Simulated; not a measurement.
**Spin-resolved density of states of CrI₂ (C2/m)**

```yaml
crystal:
  lattice:
    - [3.93545, -1.97348, 0.00000]
    - [3.93545, 1.97348, 0.00000]
    - [-3.47249, 0.00000, 7.31390]
  atoms:
    - { symbol: Cr, position: [0.00000, 0.00000, 0.00000] }
    - { symbol: I, position: [0.27636, 0.27636, 0.77674] }
    - { symbol: I, position: [0.72364, 0.72364, 0.22326] }
```

Geometry: a structure from the Materials Project; nothing is relaxed.

Functional, mesh and filling: PBEsol, 6×6×3 k mesh, Fermi–Dirac smearing of 0.02 eV. LAPW is all-electron LAPW. Site moments are integrated in spheres about the atoms. Start moments (μB): Cr1 3. DFT+U (Dudarev's form): U = 3.0 eV on Cr d.

Q: Give the density of states by spin, smoothed by a Gaussian of 0.15 eV.

A: 
| E − E_F (eV) | majority (states/eV/cell) | minority (states/eV/cell) |
| --- | --- | --- |
| -7.00 | 0.00 | 0.00 |
| -6.75 | 0.00 | 0.00 |
| -6.50 | 0.00 | 0.00 |
| -6.25 | 0.00 | 0.00 |
| -6.00 | 0.00 | 0.00 |
| -5.75 | 0.00 | 0.00 |
| -5.50 | 0.03 | 0.00 |
| -5.25 | 0.40 | 0.00 |
| -5.00 | 1.37 | 0.00 |
| -4.75 | 1.72 | 0.12 |
| -4.50 | 0.63 | 0.70 |
| -4.25 | 1.61 | 1.72 |
| -4.00 | 2.44 | 2.02 |
| -3.75 | 2.54 | 1.58 |
| -3.50 | 2.97 | 1.19 |
| -3.25 | 3.17 | 1.51 |
| -3.00 | 2.61 | 1.40 |
| -2.75 | 2.56 | 1.74 |
| -2.50 | 3.83 | 2.45 |
| -2.25 | 3.28 | 3.82 |
| -2.00 | 2.87 | 3.46 |
| -1.75 | 2.05 | 1.67 |
| -1.50 | 1.26 | 0.55 |
| -1.25 | 0.92 | 0.05 |
| -1.00 | 1.92 | 0.00 |
| -0.75 | 1.58 | 0.00 |
| -0.50 | 0.22 | 0.00 |
| -0.25 | 0.01 | 0.00 |
| 0.00 | 0.00 | 0.00 |
| 0.25 | 0.05 | 0.00 |
| 0.50 | 0.91 | 0.00 |
| 0.75 | 1.90 | 0.00 |
| 1.00 | 0.99 | 0.00 |
| 1.25 | 0.14 | 0.00 |
| 1.50 | 0.00 | 0.00 |
| 1.75 | 0.00 | 0.00 |
| 2.00 | 0.00 | 0.00 |
| 2.25 | 0.00 | 0.01 |
| 2.50 | 0.00 | 0.21 |
| 2.75 | 0.04 | 0.96 |
| 3.00 | 0.20 | 2.65 |
| 3.25 | 0.54 | 3.76 |
| 3.50 | 0.94 | 3.55 |
| 3.75 | 1.35 | 4.30 |
| 4.00 | 1.62 | 3.51 |
| 4.25 | 1.38 | 1.86 |
| 4.50 | 1.06 | 1.45 |
Site moments (μB): Cr1 3.88, I2 -0.09, I3 -0.09. Cell moment 4.00 μB.

Löwdin populations of d and f shells (filled inner shells left out):

```tsv
shell	up	down
Cr1 3d	4.42	0.33
```

Spin–orbit coupling is left out although heavy atoms are present. None of this fixes the real material's magnetic order: only patterns that fit the cell were computed, without spin fluctuations and on one mesh and smearing, with a functional that can overstate moments.

The run behind this (3 atoms in its input) took 47 s on 2 threads of Arm Neoverse V2, with a peak memory of 0.69 GiB. Launch command: `dft run input.yaml --threads 2 --pin off --max-ram 6144MiB --backend cpu --events-out ev --progress --plain --runs-dir out`. The host was shared, so the time is rough. The program was a development build.
